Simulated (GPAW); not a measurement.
Ru:

```xyz
2
Lattice="2.7058 0.0000 0.0000 -1.3529 2.3433 0.0000 0.0000 0.0000 4.2819" Properties=species:S:1:pos:R:3 pbc="T T T"
Ru    1.3529    0.7811    3.2114
Ru    0.0000    1.5622    1.0705
```

- Program: GPAW 26.7.0
- Task: relaxation of cell and atoms
- Functional: PBEsol
- Dispersion: D3(BJ)
- Potentials or basis: PAW data sets generated in the run's folder for this functional
- Cutoff: 600 eV
- Basis: pw
- k mesh: 8 × 8 × 5
- Occupations: fermi-dirac, width 0.05 eV
- Spin: no spin polarisation

At the start: pressure -14.5 GPa; volume 13.57 Å³/atom.

Q: How do energy, volume and symmetry change on relaxing?

A: Over 4 steps the energy falls by 26.5 meV/atom and the volume is 12.99 Å³/atom (-4.3 %); space group P6_3/mmc (No. 194, to 0.05 Å).

The path:
| step | energy change (eV) | largest force (eV/Å) | pressure (GPa) | volume (Å³) |
| --- | --- | --- | --- | --- |
| 1 | 0.0000 | 0.0000 | -14.52 | 27.15 |
| 2 | -0.0449 | 0.0000 | -6.20 | 26.44 |
| 3 | -0.0530 | 0.0000 | 0.40 | 25.95 |
| 4 | -0.0531 | 0.0000 | -0.01 | 25.98 |

Final structure:
```
CELL_PARAMETERS angstrom
2.66715 0.00000 0.00000
-1.33358 2.30982 0.00000
0.00000 0.00000 4.21727
ATOMIC_POSITIONS crystal
Ru 0.66667 0.33333 0.75000
Ru 0.33333 0.66667 0.25000
```

Caveat: the real-space grid changes only in steps as the cell moves; pairwise dispersion overbinds metals, which lowers pressure and volume.

Timing: the PBEsol+D3(BJ) cell relaxation behind this (2 atoms in its input) needed 61 s (wall time) on one thread of Arm Neoverse V1. The host was shared, so the time is rough.
